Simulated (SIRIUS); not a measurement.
Runs of SIRIUS 7.10.0 on TiRh. The structure is tetragonal, space group P4/mmm (No. 123). Conventional cell: a = 2.988 Å, b = 2.988 Å, c = 3.350 Å, α = 90.00°, β = 90.00°, γ = 90.00°. Rh (site symmetry 4/mmm) is surrounded by 8 Ti at 2.70 Å and 4 Rh at 2.99 Å. Ti (site symmetry 4/mmm) is surrounded by 8 Rh at 2.70 Å and 4 Ti at 2.99 Å. 

```csv
level,U,form of the Hubbard term,hubbard projectors,start of the occupations,gap on the mesh (eV),pressure (GPa)
PBE+U,"Rh d U = 2 eV, Ti d U = 2 eV",simplified (Dudarev),orthogonalised atomic orbitals,the program's own,none,(a)
PBE+U,"Rh d U = 6 eV, Ti d U = 6 eV",simplified (Dudarev),orthogonalised atomic orbitals,the program's own,none,12.7
PBE+U,"Rh d U = 4 eV, Ti d U = 4 eV",simplified (Dudarev),orthogonalised atomic orbitals,the program's own,none,7.3
PBE+U,"Rh d U = 8 eV, Ti d U = 8 eV",simplified (Dudarev),orthogonalised atomic orbitals,the program's own,none,(b)
PBE,-,-,-,-,none,0.5
```

Alike in all rows: task single point; potentials or basis PseudoDojo 0.4.1 PBE standard (scalar relativistic); no spin polarisation; cell as given; k mesh 8 × 8 × 7; cutoff (eV) 1202; smearing fermi-dirac 0.05 eV.

Q: Estimate the missing entries.

A: (a) 3.3; (b) 17.0.

Caveats: U without spin polarisation on a metal has little footing (some runs); the U is typed as a test and isn't derived for this compound (some runs).

A k mesh can miss the band edges, and the runs leave out spin-orbit coupling on Rh.

A gap of «none» marks a metal or a gap under the smearing width.

Wall-clock times with 2 atoms in the input: PBE single point, 65 s; PBE+U single point (4 runs), 1.7 to 2.7 min each. They ran on one thread of Arm Neoverse V2. This isn't a like-for-like benchmark. The hosts were shared with other jobs, which can slow a run.
